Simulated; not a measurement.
# Sensitivity of the gradients in V₂Pb₃O₈ to the input

This input was run with an electronic-structure code:

```yaml
crystal:
  lattice:
    - [2.9909364999, 1.7268179934, 6.8260418133]
    - [-2.9909364999, 1.7268179934, 6.8260418133]
    - [0.0, -3.4536359867, 6.8260418133]
  atoms:
    - { symbol: V, position: [0.4024747978, 0.4024747978, 0.4024747978] }
    - { symbol: V, position: [0.5975252022, 0.5975252022, 0.5975252022] }
    - { symbol: Pb, position: [0.0, 0.0, 0.0] }
    - { symbol: Pb, position: [0.2056517433, 0.2056517433, 0.2056517433] }
    - { symbol: Pb, position: [0.7943482567, 0.7943482567, 0.7943482567] }
    - { symbol: O, position: [0.3188269767, 0.3188269767, 0.3188269767] }
    - { symbol: O, position: [0.6811730233, 0.6811730233, 0.6811730233] }
    - { symbol: O, position: [0.2702525691, 0.2702525691, 0.7478675921] }
    - { symbol: O, position: [0.7478675921, 0.2702525691, 0.2702525691] }
    - { symbol: O, position: [0.2702525691, 0.7478675921, 0.2702525691] }
    - { symbol: O, position: [0.7297474309, 0.7297474309, 0.2521324079] }
    - { symbol: O, position: [0.7297474309, 0.2521324079, 0.7297474309] }
    - { symbol: O, position: [0.2521324079, 0.7297474309, 0.7297474309] }
kpoints:
  mp_grid: { grid: [5, 5, 5] }
scf:
  occupations: { method: fermi_dirac, width: 0.02 }
hamiltonian:
  xc: pbe
  pseudopotentials: { kind: paw, frozen_core: stored }
output:
  forces: true
  stress: true
  populations: true
  efg: { quadrupole_moments_barn: { V: -0.052, O: -0.02558 } }
basis:
  ecutwfc: "250 eV"
```

```sh
dft run input.yaml --threads 1 --pin off --max-ram 3072MiB --backend cpu --events-out ev --progress --plain --runs-dir out
```

It converged. Of its output the block on the nuclei alone is shown, without the SCF iterations, energies, forces and stress (one atom of each set):

```
--- PAW observables at the nuclei: V_zz in 10²¹ V/m², potentials from the cell's mean, atoms counted from 1 ---
  atom   1  V  V_zz =    +0.717467   η = 0.0000   by run symmetry: allowed   C_q = -0.9021 MHz
            electrostatic potential = -2686.836231 V   contact ρ = none
  atom   3  Pb V_zz =   -16.929900   η = 0.0000   by run symmetry: allowed
            electrostatic potential = -17475.300737 V   contact ρ = none
  atom   4  Pb V_zz =   -26.764649   η = 0.0000   by run symmetry: allowed
            electrostatic potential = -17474.868231 V   contact ρ = none
  atom   6  O  V_zz =    +3.650762   η = 0.0000   by run symmetry: allowed   C_q = -2.2581 MHz
            electrostatic potential = -621.251925 V   contact ρ = none
  atom   8  O  V_zz =    -0.971164   η = 0.6473   by run symmetry: allowed   C_q = +0.6007 MHz
            electrostatic potential = -621.195217 V   contact ρ = none
```

**Question.** Can these gradients be trusted, and how do they compare with a run on standard settings?

**Answer.** Not as converged values. Against the standard input the change is `basis.ecutwfc`: not typed → 250 eV. A site carries the number of its first atom; V_zz in 10²¹ V/m².

```tsv
site	V_zz standard	η standard	V_zz here	η here
V	0.62	0.00	0.72	0.00
Pb3	-17.65	0.00	-16.93	0.00
Pb4	-28.4	0.00	-26.8	0.00
O6	3.87	0.00	3.65	0.00
O8	-0.97	0.37	-0.97	0.65
```

The largest change of V_zz is on Pb4, from -28.4 to -26.8. In per cent, |V_zz| changes by +15 on V, -6 to -4 on Pb, -6 to 0 on O (all sites that start above 0.5). Where |V_zz| stays above 0.1, η moves most on O8, from 0.37 to 0.65. At these positions, which the reference run relaxed to, the changed run has forces up to 0.7 eV/Å, so its atoms aren't at their own equilibrium. New warnings: cutoff below recommended. In the changed run the cutoff of 250 eV lies below the one recommended for these PAW files, so its values aren't converged ones.

On the reference run: Spin–orbit coupling is left out, which by the program's warning shifts gradients at and beside heavy atoms such as Pb by some per cent, and by up to a factor of two. The database positions were far from equilibrium, so the relaxed structure may not be the compound's real one.

Time and hardware: of two timed runs behind this (inputs of 13 atoms), the shorter took 6.8 s of wall time and the longer 67 s, on one thread of Intel Xeon 6975P-C (Granite Rapids). The hosts were shared, and the program was a development build.
